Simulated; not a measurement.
TlBiTe2 (R-3m) from LDA to hybrids

All numbers come from an electronic-structure code. Calculated for a static, non-magnetic cell.

The cell is TlBiTe2 (started from an entry of an open crystallographic database); cell and atoms were relaxed with r2SCAN. Space group R-3m (No. 166), trigonal; conventional cell a = 4.555 Å, c = 23.817 Å, 35.66 Å³ an atom. Tl has 6 Te at 3.43 Å; Bi has 6 Te at 3.17 Å; Te has 3 Bi at 3.17 Å and 3 Tl at 3.43 Å.

```
Tl Bi Te
1.0
     2.27739    1.31485    7.93886
    -2.27739    1.31485    7.93886
     0.00000   -2.62970    7.93886
Tl Bi Te
1 1 2
Cartesian
  0.0000 0.0000 0.0000
  0.0000 0.0000 11.9083
  0.0000 0.0000 18.0799
  0.0000 0.0000 5.7366
```

Relaxed lattice by functional, symmetry kept:
```csv
functional,k mesh,a (Å),c (Å),volume (Å³/atom)
PBE,6×6×6,4.590,23.877,36.30
r2SCAN,6×6×6,4.555,23.817,35.66
PBEsol,6×6×6,4.501,23.076,33.74
```

Band edges at fixed r2SCAN geometry:
```csv
level,k mesh,gap (eV),kind,edges,least direct gap (eV),rough cost
LDA,6×6×6,0.36,direct,Γ,0.36,23 core-seconds
PBE,6×6×6,0.44,direct,Γ,0.44,30 core-seconds
PBE+SOC,6×6×6,0.08,indirect,"(1/3, 1/3, -1/2) → Γ",0.24,2.8 core-minutes
r2SCAN,6×6×6,0.66,direct,Γ,0.66,50 core-seconds
HSE06,4×4×4,0.76,direct,Γ,0.76,14 core-minutes
PBE0,4×4×4,1.28,direct,Γ,1.28,13 core-minutes
```
PBE, PBE+SOC: smearing of 0.02 eV; the others have fixed occupations.
Wave cutoffs: 420 eV, 500 eV (r2SCAN). Gaps under 0.1 eV (PBE+SOC) can't be told from a closed one: the bands may be in normal order or already inverted, which a gap's size doesn't show.
Costs come from shared machines and give only the order; PBE's includes the band path.

HSE06 gives a direct gap of 0.76 eV at Γ. Spin-orbit coupling changes the PBE gap by -0.36 eV, to 0.08 eV, and turns it indirect.

r2SCAN covers 68 % of the step from PBE to HSE06, while HSE06 needs about 17 times r2SCAN's cost (on a coarser mesh). Spin-orbit coupling changes the least gap by -0.36 eV, while at T the distance between the top filled and the lowest empty level goes from 1.86 to 0.85 eV: it reshapes the band edges, and can invert them, so it can't be left out. The levels disagree on the kind of gap: direct with LDA, PBE, r2SCAN, HSE06, PBE0; indirect with PBE+SOC.

Only the levels marked +SOC include spin-orbit coupling.
